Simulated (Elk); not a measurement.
SrO: smallest direct gap on path and band gap against volume per atom

All results are calculated (Elk 11.2.3 patched). All-electron APW+lo DFT of a crystal at fixed atoms; Kohn-Sham levels at symmetry points; band -1 is the highest filled and +1 the lowest empty one at that point, spin up along a +z start moment, with the sphere and l that carry most of the state.

Cell of the first row (space group Fm-3m, No. 225):
```
SrO
1.0
      0.0000     2.5173     2.5173
      2.5173     0.0000     2.5173
      2.5173     2.5173     0.0000
Sr O
1 1
Direct
  0.00000 0.00000 0.00000
  0.50000 0.50000 0.50000
```

Settings of every row: method all-electron APW+lo; functional PBE; relativity scalar; k mesh 9x9x9; filling fermi-dirac; smearing width 0.0136 eV; radius times cutoff 8; density cutoff 16 1/bohr; wave l max 10; potential l max 7; inner l max 3; radial mesh scale 2; empty states per atom 8; radial step 4; loop limit 120; point nuclei yes; added local orbitals Sr d.

Atom:
```
element  start moment (sign of the seed field)  sphere radius (Å)
     Sr                                      0             1.3759
      O                                      0             0.9525
```

Limits: semilocal functionals tend to give too small a gap.

```
row  volume per atom (Å³)  smallest direct gap on path (eV)  band gap (eV)
  1                15.952                             3.324          3.297
  2                16.292                             3.355           3.31
  3                16.631                             3.383           3.32
  4                16.801                             3.395          3.325
  5                16.971                                 ?              ?
  6                 17.14                             3.417          3.333
  7                 17.31                             3.427          3.339
  8                17.649                             3.444          3.344
  9                17.989                             3.459          3.348
```

Question: what smallest direct gap on path and band gap should row 5 give?

Worked fit of smallest direct gap on path. Take t = volume per atom − 17, in Å³. The shown rows have t = -1.048, -0.708, -0.369, -0.199, 0.14, 0.31, 0.649, 0.989. Least squares give smallest direct gap on path = 3.4084 + 0.0651 × t − 0.01451 × t² eV; a straight line predicts inner rows, each left out in turn, worse (root mean square 0.0049 against 0.00047 eV). The rows lie off it by 0.000, 0.000, 0.001, 0.000, 0.000, 0.000, -0.001, 0.000. The withheld row has t = -0.029, so the fit gives 3.4084 + 0.0651 × (-0.029) − 0.01451 × (-0.029)² = 3.406 eV.

The calculation gave 3.407 eV. The fit lies 0.001 eV (0.74 % of the column's range) below it, one unit of the last digit.

Worked fit of band gap. Take t = volume per atom − 17, in Å³. The shown rows have t = -1.048, -0.708, -0.369, -0.199, 0.14, 0.31, 0.649, 0.989. Least squares give band gap = 3.3306 + 0.02482 × t − 0.00688 × t² eV; a straight line predicts inner rows, each left out in turn, worse (root mean square 0.0023 against 0.00099 eV). The rows lie off it by 0.000, 0.000, -0.001, 0.000, -0.001, 0.001, 0.000, 0.000. The withheld row has t = -0.029, so the fit gives 3.3306 + 0.02482 × (-0.029) − 0.00688 × (-0.029)² = 3.330 eV.

The calculation gave 3.329 eV. The fit lies 0.001 eV (2 % of the column's range) above it, one unit of the last digit.

Timing: 9 timed runs behind this (inputs of 2 atoms) took 29 to 40 s of wall time each (median 31 s), on one thread of Arm Neoverse N1 or Arm Neoverse V1. Launch command: `OMP_NUM_THREADS=1 elk`. The hosts were shared with other jobs.
